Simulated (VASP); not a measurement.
CsAu:

```xyz
2
Lattice="4.2580 0.0000 0.0000 0.0000 4.2580 0.0000 0.0000 0.0000 4.2580" Properties=species:S:1:pos:R:3 pbc="T T T"
Cs    2.1290    2.1290    2.1290
Au    0.0000    0.0000    0.0000
```

| Property | Result |
| --- | --- |
| Program | VASP 6.6.1 |
| Task | relaxation of cell and atoms |
| Functional | PBEsol |
| Potentials or basis | VASP PAW PBE potentials, release 64 (Cs_sv, Au) |
| Cutoff | 600 eV |
| k mesh | 6 × 6 × 6 |
| Occupations | gaussian, width 0.02 eV |
| Spin | no spin polarisation |

At the start: pressure -0.8 GPa; volume 38.60 Å³/atom.

Problem. Where does the relaxation end?

Solution. Over 4 steps the energy falls by 6.0 meV/atom and the volume is 36.31 Å³/atom (-5.9 %); space group Pm-3m (No. 221, to 0.05 Å).

Step by step:
```tsv
step	energy change (eV)	largest force (eV/Å)	pressure (GPa)	volume (Å³)
1	0.0000	0.0000	-0.78	77.20
2	-0.0082	0.0000	-0.46	75.11
3	-0.0119	0.0000	-0.06	72.92
4	-0.0120	0.0000	0.01	72.61
```

Final structure:
```
Cs Au
1.0
     4.17189    0.00000    0.00000
     0.00000    4.17189    0.00000
     0.00000    0.00000    4.17189
Cs Au
1 1
Cartesian
  2.0859 2.0859 2.0859
  0.0000 0.0000 0.0000
```

Caveat: the PAW data sets were made with another functional, which shifts forces and pressure a little.

Timing: the PBEsol cell relaxation behind this (2 atoms in its input) took 26 s (wall time) on one MPI rank of Intel Xeon 6975P-C (Granite Rapids). The command was `mpirun -np 1 vasp_std > vasp.out`. The host was shared with other jobs, which can slow a run.
